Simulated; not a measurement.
# Computed properties of NiS

```
CELL_PARAMETERS angstrom
3.42500 0.00000 0.00000
-1.71250 2.96614 0.00000
0.00000 0.00000 5.34000
ATOMIC_POSITIONS crystal
Ni 0.00000 0.00000 0.00000
Ni 0.00000 0.00000 0.50000
S 0.33333 0.66667 0.25000
S 0.66667 0.33333 0.75000
```

Atoms are numbered in the order listed.

The cell is COD entry 1538654, as deposited and not checked against the literature; nothing was relaxed. It differs from other determinations.

Methods: DFT, PBE, all-electron LAPW, scalar-relativistic; DFT, PBE, PAW with the program's default frozen-core files, scalar-relativistic.

For LAPW: a Γ-centred 14×14×8 k mesh, Fermi–Dirac smearing of 0.03 eV, basis error target 0.5 meV/atom, spin-polarised from start moments Ni1 1.5, Ni2 1.5 μB (the moments died away, and the run ended non-magnetic). PAW takes a cutoff of 420 eV at this cell. The runs share mesh, smearing and spin set-up. Values come from LAPW unless marked.

```yaml
Bader_charges_from_the_PAW_run: Ni1 +0.57, S3 -0.57 e
Löwdin_charges_with_0.43_e_of_the_cell_spilling_out_of_the_atomic_basis_so_their_sizes_and_signs_hang_on_that_basis: Ni1 0.66, S3 -0.44 e
Band_gap: "none: bands cross the Fermi level, a metal"
Volume_per_atom: 91.5 bohr³
```

Predict this quantity. Density of states at the Fermi level (0.2 eV bin).

1.85 states/eV per cell.

Predict this quantity. Stress xx, yy, zz (compression positive).

-0.49, -0.49, -4.23 GPa.

Give the computed value. Pressure at this cell.

-17.4 kbar.

Time and hardware: of two timed runs behind this (inputs of 4 atoms), the shorter needed 92 s of wall time and the longer 4.4 min, on one thread (processor not recorded). The program was a development build.
